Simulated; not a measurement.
A plane-wave run on B2Ru

Input file of the program:

```yaml
crystal:
  lattice:
    - [4.717497, 0.0, 0.0]
    - [0.0, 2.909716, 0.0]
    - [0.0, 0.0, 4.108132]
  atoms:
    - { symbol: B, position: [0.059, 0.25, 0.639] }
    - { symbol: B, position: [0.441, 0.25, 0.639] }
    - { symbol: B, position: [0.559, 0.75, 0.361] }
    - { symbol: B, position: [0.941, 0.75, 0.361] }
    - { symbol: Ru, position: [0.25, 0.25, 0.1508] }
    - { symbol: Ru, position: [0.75, 0.75, 0.8492] }
  symmetry: { tolerance: 0.0003 }
kpoints:
  mp_grid: { grid: [7, 10, 8], shift: [0, 0, 0] }
  band_path:
    path:
      - [0.0, 0.0, 0.0]
      - [0.0, 0.5, 0.0]
      - [0.5, 0.5, 0.0]
      - [0.5, 0.0, 0.0]
      - [0.0, 0.0, 0.0]
      - [0.0, 0.0, -0.5]
      - [0.0, 0.5, -0.5]
      - [0.5, 0.5, -0.5]
      - [0.5, 0.0, -0.5]
      - [0.0, 0.0, -0.5]
      - [0.0, 0.5, 0.0]
    npoints: 6
magnetization:
  spin_polarized: false
scf:
  occupations: { method: fermi_dirac }
  lower_state_search: "off"
  max_iter: 200
hamiltonian:
  pseudopotentials: { kind: paw }
  xc: pbe
basis:
  ecutwfc: 420
  fft_grid_basis: typed
output:
  forces: true
  stress: true
  eigenvalues: true
  bader: true
  populations: true
  elf: true
  write_potential: true
  volumetric_format: npy
  dos:
    e_range: [-12, 8]
    de: 0.05
    projected: { site_lists: { B: [B], Ru: [Ru] } }
checkpoint:
  read: saved_state
```

The saved state is an earlier solution for the same cell, perhaps on another mesh. 

Excerpt of what it printed:

```
Pseudopotentials: kind: paw
Pseudopotential: B, paw, valence charge 3, recommended cutoff 420 eV (normal), B.paw
Pseudopotential: Ru, paw, valence charge 16, recommended cutoff 420 eV (normal), Ru.paw
Functional definition: PBE
  exchange = pbe_x(kappa = kappa, mu = beta*pi^2/3)
  correlation = pbe_c(beta = beta)
Crystal: 6 atoms, lattice volume = 56.391 Å³
Basis set: ecut = 420 eV, 1111 PW (Γ), exchange–correlation on 64×40×60 points (8 copies of the dense FFT grid, shifted against one another)
Bands: 28, of which v1, the nominal top of the filled ones, is band 22 counted from 1 (21 counted from 0)
Symmetry: 8 space group operations
Space group: Pmmn (ITA 59), of the structure as read, at distance tolerance 1.2e-3 Å
k-points: 120 of 560
Initial density: read from a saved state, or passed on in memory by an earlier SCF of this step, an earlier step, the calling program or the single point that the run made first
Functional: x = pbe(κ = 0.804, μ = 0.2195), c = pbe(β = 0.0667)
Free energy (F): -12382.6877 eV
Harris-Foulkes:  -12382.6877 eV  (|F-HF|=2.36e-11)
Internal energy: -12382.6396 eV  (E = F + TS)
E sigma→0 (E₀):  -12382.6637 eV
Entropy (-TS):   -0.0481 eV (-8.018 meV/atom)
Fermi energy:    16.6186 eV
--- Stress (GPa, compression-positive) ---
      -10.0475       0.0000       0.0000
        0.0000     -10.5608       0.0000
        0.0000       0.0000     -12.7624
  P = ⅓ Tr σ = -11.1235 GPa (-111.235 kbar)
--- Löwdin populations: 6 sites ---
  site symbol       q [e]
     0      B      3.2709
     1      B      3.2709
     2      B      3.2709
     3      B      3.2709
     4     Ru     15.3982
     5     Ru     15.3982
  spilling = 0.0027 (of n_electrons = 44.0000)
```

Origin: a database entry at a rescaled volume. Caveats: atoms or cell far from equilibrium.

The run behind this (6 atoms in its input) took 42 s on one thread (processor not recorded). The program was a development build.
